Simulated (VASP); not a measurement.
Input of a VASP 6.6.1 run:

The input INCAR:

```
PREC = Accurate
ENCUT = 520
EDIFF = 1E-6
ISMEAR = -1
SIGMA = 0.05
LREAL = False
LASPH = True
NELM = 100
ALGO = Normal
ISIF = 2
LWAVE = False
LCHARG = False
ISPIN = 2
MAGMOM = 7 0
LORBIT = 11
LMAXMIX = 6
METAGGA = R2SCAN
LMIXTAU = True
NBANDS = 22
```

KPOINTS

```
regular mesh
0
Gamma
  8 8 8
```

POSCAR

```
EuS
1.0
    0.0000000000      2.9785000000      2.9785000000
    2.9785000000      0.0000000000      2.9785000000
    2.9785000000      2.9785000000      0.0000000000
Eu S
1 1
Direct
    0.0000000000      0.0000000000      0.0000000000
    0.5000000000      0.5000000000      0.5000000000
```

The input KPOINTS_OPT:

```
path GXWKGLUWLK,UX
20
line-mode
reciprocal
 0.0000000000  0.0000000000  0.0000000000  G
 0.5000000000  0.0000000000  0.5000000000  X

 0.5000000000  0.0000000000  0.5000000000  X
 0.5000000000  0.2500000000  0.7500000000  W

 0.5000000000  0.2500000000  0.7500000000  W
 0.3750000000  0.3750000000  0.7500000000  K

 0.3750000000  0.3750000000  0.7500000000  K
 0.0000000000  0.0000000000  0.0000000000  G

 0.0000000000  0.0000000000  0.0000000000  G
 0.5000000000  0.5000000000  0.5000000000  L

 0.5000000000  0.5000000000  0.5000000000  L
 0.6250000000  0.2500000000  0.6250000000  U

 0.6250000000  0.2500000000  0.6250000000  U
 0.5000000000  0.2500000000  0.7500000000  W

 0.5000000000  0.2500000000  0.7500000000  W
 0.5000000000  0.5000000000  0.5000000000  L

 0.5000000000  0.5000000000  0.5000000000  L
 0.3750000000  0.3750000000  0.7500000000  K

 0.6250000000  0.2500000000  0.6250000000  U
 0.5000000000  0.0000000000  0.5000000000  X
```

Potentials or basis: VASP PAW PBE potentials, release 64 (Eu, S).

Command:

```sh
$ cat potpaw_PBE.64/Eu/POTCAR potpaw_PBE.64/S/POTCAR > POTCAR
$ mpirun -np 1 vasp_std > vasp.out
```

Estimate the pressure.

-2.6 GPa.

What does it give for the site moments?

Eu +6.53; S -0.08 μB.

What does it give for the net moment?

6.99 μB per cell.

Caveat: the PAW data sets were made with another functional, which shifts forces and pressure a little; spin-orbit coupling is left out, which moves the levels of the heavy elements; a cell with one magnetic atom can't hold antiferromagnetic order, which such compounds often take; without U or exact exchange the f levels are misplaced, which can close gaps and shift moments and volumes. The state reached can hang on the start; a lower one may exist.

**Experimental background.**

From “Crystal-field mediated electronic transitions of EuS up to 35 GPa”, 2022, pmc:8786971, for a powder of EuS at 300 K: band gap 1.72 eV (optical).

A measured gap of EuS is 1.72 eV (optical; 300 K; powder; “Crystal-field mediated electronic transitions of EuS up to 35 GPa”, 2022, pmc:8786971); the calculated 0.00 eV misses it by -1.72 eV. So large a miss can be the level of theory's own, or it may mean another phase, state or a wrong row. Spin-orbit coupling on Eu is left out. The value is that of r2SCAN, without temperature or zero-point motion. The run's magnetic order (collinear spin, ferromagnetic start) needn't be the measured crystal's.

Time and hardware: the r2SCAN band structure behind this (2 atoms in its input) took 13 min of wall time on one MPI rank of Intel Xeon Platinum 8375C (Ice Lake). The host was shared with other jobs.
